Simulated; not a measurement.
Structures of CdO: which is lowest?

Plane-wave DFT with scalar-relativistic PAW potentials, cutoff 420 eV, Γ-centred meshes chosen by cell and gap, Gaussian smearing with energies taken to zero width. Every cell was relaxed (cell and atoms) in a run of its own, within the symmetry of its start. Functional: PBEsol.

Relaxed structures (starts from databases or built by putting these elements on another compound's sites):
A. Fm-3m, 2 atoms in the computed cell, a = 4.691 Å; sites (symmetry × multiplicity) Cd m-3m × 4, O m-3m × 4; start: database
B. F-43m, 2 atoms in the computed cell, a = 5.052 Å; sites (symmetry × multiplicity) Cd -43m × 4, O -43m × 4; start: built

Task: Rank them by energy. Could pressure change the order?

Result:
```csv
structure,group,E − E(lowest) (meV/atom),V (Å³/atom),gap on mesh (eV)
A,Fm-3m,0.0,12.90,0.00
B,F-43m,64,16.12,0.00
```

A is lowest, 64 meV/atom under B. The lowest is also the densest of these, so pressure wouldn't bring one of the others in at first order. Other structures may lie lower than all of these, and vibrations aren't counted.

Time and hardware: of two timed runs behind this (PBEsol cell relaxation; inputs of 2 atoms), the shorter took 2.6 s of wall time and the longer 5 s, on 1 to 2 threads of AMD EPYC 9R45 (Zen 5) or Intel Xeon 6975P-C (Granite Rapids). The hosts were shared with other jobs. The program was a development build.
